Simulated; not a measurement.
# SrHfO3 — ¹⁷⁹Hf nuclear quadrupole resonance

Cell: a structure deposited in the COD, ions relaxed with PBE at fixed cell.

Space group Cmcm (No. 63); a = 8.1741, b = 8.1974, c = 8.1797 Å.

| site | Wyckoff | site symmetry | x | y | z |
| --- | --- | --- | --- | --- | --- |
| Sr1 | 4c | m2m | 0.5000 | 0.4885 | 0.2500 |
| Sr3 | 4c | m2m | 0.5000 | 0.9932 | 0.2500 |
| Hf | 8d | -1 | 0.2500 | 0.2500 | 0.0000 |
| O9 | 8g | ..m | 0.2956 | 0.2548 | 0.2500 |
| O13 | 8f | m.. | 0.5000 | 0.7130 | 0.0435 |
| O17 | 8e | 2.. | 0.2904 | 0.0000 | 0.0000 |

One atom of each set is listed; the run and its k-mesh use a cell of 20 atoms with edges of 5.79, 5.79, 8.18 Å.

Method: Kohn–Sham DFT, PBE, plane waves and PAW, scalar-relativistic, 420 eV cutoff, Γ-centred 4×4×3 k-points, Fermi–Dirac smearing 0.02 eV.

¹⁷⁹Hf: I = 9/2, Q = 3793 mb (year-2017 value). Static lattice, zero field.

Task: At which frequencies do the ¹⁷⁹Hf NQR lines lie?

Result: For I = 9/2 and η = 0 the lines are |C_Q|/24 times 1, 2, 3 and 4; η shifts the lowest up most.

```tsv
site	atoms	V_zz (10²¹ V/m²)	C_Q (MHz)	η	line frequencies (MHz)
Hf	4	4.29	394	0.64	32.2, 43.8, 45.1, 63.4
```

Task: And for 177Hf (I = 7/2, Q = 3365 mb) on Hf?

Result: C_Q scales with Q to 349 MHz, with lines at 45.4, 48.6, 71.6, 94.0 MHz.

Without spin–orbit coupling the gradients at and beside Hf can be off by some per cent, at some sites by more. The database positions were far from equilibrium, so the relaxed structure may not be the compound's real one.

The relaxation (5 steps) took 2.2 min of wall time (2.2 min of CPU time) and 0.89 GiB at its peak, on 1 thread of Intel Xeon Platinum 8488C (Sapphire Rapids) (x86_64; 2 cores open to the job, memory cap 3.0 GiB, no GPU), a shared host with a load of 0.5 a core.
